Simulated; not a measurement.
BeTe (P6_3mc) under several functionals

Plane-wave DFT with scalar-relativistic PAW potentials. The same structure was relaxed (cell and atoms, symmetry kept) in separate runs at each level. This wurtzite form isn't the usual stable structure of the compound. No spin polarisation.

How do the levels PBE, PBE+D3(BJ), PBEsol compare?

| level | cutoff (eV) | k mesh | V (Å³/atom) | a (Å) | c (Å) | gap (eV) |
| --- | --- | --- | --- | --- | --- | --- |
| PBE+D3(BJ) | 420 | 9×9×4 | 21.725 | 3.930 | 6.496 | 2.19 |
| PBEsol | 420 | 12×12×4 | 21.996 | 3.947 | 6.520 | 2.11 |
| PBE | 420 | 12×12×4 | 22.704 | 3.990 | 6.586 | 2.24 |

The usual order of volumes, PBEsol < PBE, holds here (21.996, 22.704 Å³/atom). As a rule PBEsol, built on the gradient expansion of slowly varying densities, lies between LDA and PBE; PBE's stronger gradient term for exchange weakens bonds. Adding D3 to PBE changes the volume by -4.3 %; the term is attractive, so it pulls cells in. Each gap belongs to its own cell, so it mixes the functional's effect with that of the volume; gaps are the least found on the k mesh or on a band path.

Spin-orbit coupling is left out, which matters for the bands of heavy elements. An odd mesh misses points on the zone edge, so a gap read on it can be too wide.

Wall-clock times with 4 atoms in the input: PBE cell relaxation, 5.8 s on 4 threads of Arm Neoverse V2; PBE+D3(BJ) cell relaxation, 28 s on one thread of Intel Xeon Platinum 8375C (Ice Lake); PBEsol cell relaxation, 38 s on one thread of Arm Neoverse V2. This isn't a like-for-like benchmark. The hosts were shared, so the times are rough. The program was a development build.
